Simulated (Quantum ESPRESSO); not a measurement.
TaC: band structure with rSCAN

Crystal: TaC.

```
CELL_PARAMETERS angstrom
0.00000 2.22300 2.22300
2.22300 0.00000 2.22300
2.22300 2.22300 0.00000
ATOMIC_POSITIONS crystal
Ta 0.00000 0.00000 0.00000
C 0.50000 0.50000 0.50000
```

```
Program             : Quantum ESPRESSO 7.5
Task                : band structure
Functional          : rSCAN
Potentials or basis : SG15 PBE 1.2
Cutoff              : 1197 eV
Density cutoff      : 4789 eV
k mesh              : 8 × 8 × 8
Occupations         : fermi-dirac, width 0.05 eV
Spin                : no spin polarisation
Symmetry            : off
Mixing beta         : 0.5
Most SCF iterations : 120
SCF threshold       : 1e-08 Ry
```

The pressure is -8.0 GPa. The band gap on the k mesh is none (metal or under the smearing width).

Levels at the corners of the path, in eV from the Fermi level:
| point | band 13 | band 14 | band 15 | band 16 | band 17 | band 18 | band 19 | band 20 |
| --- | --- | --- | --- | --- | --- | --- | --- | --- |
| Γ | -1.62 | -1.62 | -1.62 | -0.60 | -0.60 | -0.60 | 0.36 | 0.36 |
| X | -5.06 | -4.83 | -2.01 | -2.01 | 2.28 | 3.71 | 3.71 | 7.01 |
| W | -5.63 | -5.40 | -5.40 | 1.46 | 1.46 | 3.73 | 5.03 | 6.04 |
| K | -6.27 | -5.33 | -4.21 | -0.75 | 2.82 | 3.76 | 6.11 | 6.22 |
| Γ | -1.62 | -1.62 | -1.62 | -0.60 | -0.60 | -0.60 | 0.36 | 0.36 |
| L | -9.14 | -5.92 | -5.92 | 2.41 | 2.41 | 3.60 | 5.65 | 9.93 |
| U | -6.27 | -5.33 | -4.21 | -0.75 | 2.82 | 3.76 | 6.11 | 6.22 |
| W | -5.63 | -5.40 | -5.40 | 1.46 | 1.46 | 3.73 | 5.03 | 6.04 |
| L | -9.14 | -5.92 | -5.92 | 2.41 | 2.41 | 3.60 | 5.65 | 9.93 |
| K | -6.27 | -5.33 | -4.21 | -0.75 | 2.82 | 3.76 | 6.11 | 6.22 |
| U | -6.27 | -5.33 | -4.21 | -0.75 | 2.82 | 3.76 | 6.11 | 6.22 |
| X | -5.06 | -4.83 | -2.01 | -2.01 | 2.28 | 3.71 | 3.71 | 7.01 |

It took 8.3 min on 1 thread of AMD EPYC 7B13 (Zen 3) (shared host), peak memory 0.25 GiB.

Caveat: the potentials were made for another functional, which shifts forces and pressure; spin-orbit coupling is left out, which moves the levels of the heavy elements.
